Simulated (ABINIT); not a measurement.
## Mg5Se in ABINIT: the effect of functional

Mg5Se:

```
CELL_PARAMETERS angstrom
5.42047 -1.72051 0.00000
5.42047 1.72051 0.00000
-2.39049 0.00000 7.55143
ATOMIC_POSITIONS crystal
Se 0.58323 0.58323 0.70353
Mg 0.27959 0.27959 0.67299
Mg 0.95013 0.95013 0.45440
Mg 0.65687 0.65687 0.29167
Mg 0.33964 0.33964 0.10467
Mg 0.02386 0.02386 0.93941
```

The cell comes from a database or a generator and needn't be the stable form of this composition.

Alike in all runs:

| Quantity | Value |
| --- | --- |
| Program | ABINIT 10.8.3 (patched build) |
| Task | band structure |
| Cutoff | 517 eV |
| k mesh | 8 × 8 × 4 |
| Occupations | fermi-dirac, width 0.05 eV |
| Spin | no spin polarisation |

**Question.** One run gave: pressure -1.3 GPa; largest force 0.11 eV/Å. Which functional did it use?
A. PBE
B. PBEsol
C. LDA

**Answer.** B.

| functional | potentials or basis | pressure (GPa) | largest force (eV/Å) |
| --- | --- | --- | --- |
| PBEsol | JTH PAW PBE v2.0 | -1.3 | 0.11 |
| LDA | JTH PAW LDA v2.0 | -2.6 | 0.17 |
| PBE | JTH PAW PBE v2.0 | -0.3 | 0.06 |

Caveats: the PAW data sets were made with another functional, which shifts forces and pressure a little (some runs).

Wall times with 6 atoms in the input: LDA band structure, 81 s; PBE band structure, 90 s; PBEsol band structure, 91 s. They ran on 4 MPI ranks of AMD EPYC 9R45 (Zen 5). Launch command: `mpirun --bind-to none -np 4 abinit run.abi > log 2>&1`. Each time covers all that its run computed. The hosts were shared with other jobs, which can slow a run.
